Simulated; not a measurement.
## Hf$_{2}$S: what a set of calculations says

Plane-wave DFT with scalar-relativistic PAW potentials. The crystal relaxes under PBE to P6_3/mmc with a = 3.388 Å, c = 11.805 Å, 19.56 Å³/atom. No spin polarisation. Whether it is the stable form of this composition wasn't checked.

```
Hf S
1.0
     3.38818    0.00000    0.00000
    -1.69409    2.93425    0.00000
     0.00000    0.00000   11.80504
Hf S
4 2
Direct
  0.66667 0.33333 0.89940
  0.33333 0.66667 0.39940
  0.66667 0.33333 0.60060
  0.33333 0.66667 0.10060
  0.00000 0.00000 0.75000
  0.00000 0.00000 0.25000
```

Each line comes from a run of its own, at the level named and at that level's relaxed cell.

- Compression. PBEsol: B0 = 141 GPa, B' = 3.9.
- Elasticity. PBEsol: B = 142, G = 78, E = 199 GPa, ν = 0.27 (Hill).
- Surfaces. PBEsol: (001) Hf 2.45 J/m², work function 4.49 eV.
- Under pressure. PBE: at 40 GPa the volume is 81.2 % of its rest value, relaxed within the start's symmetry (group found there: P6_3/mmc).

All values are for 0 K without zero-point motion.

Spin-orbit coupling is left out, which matters for the bands of heavy elements.

Time and hardware: 19 of the runs behind this (inputs of 6 to 12 atoms) took 43 s to 13 min of wall time each (median 2.4 min), on 1 to 2 threads of various Arm Neoverse and Intel Xeon processors. The hosts were shared, and the program was a development build.
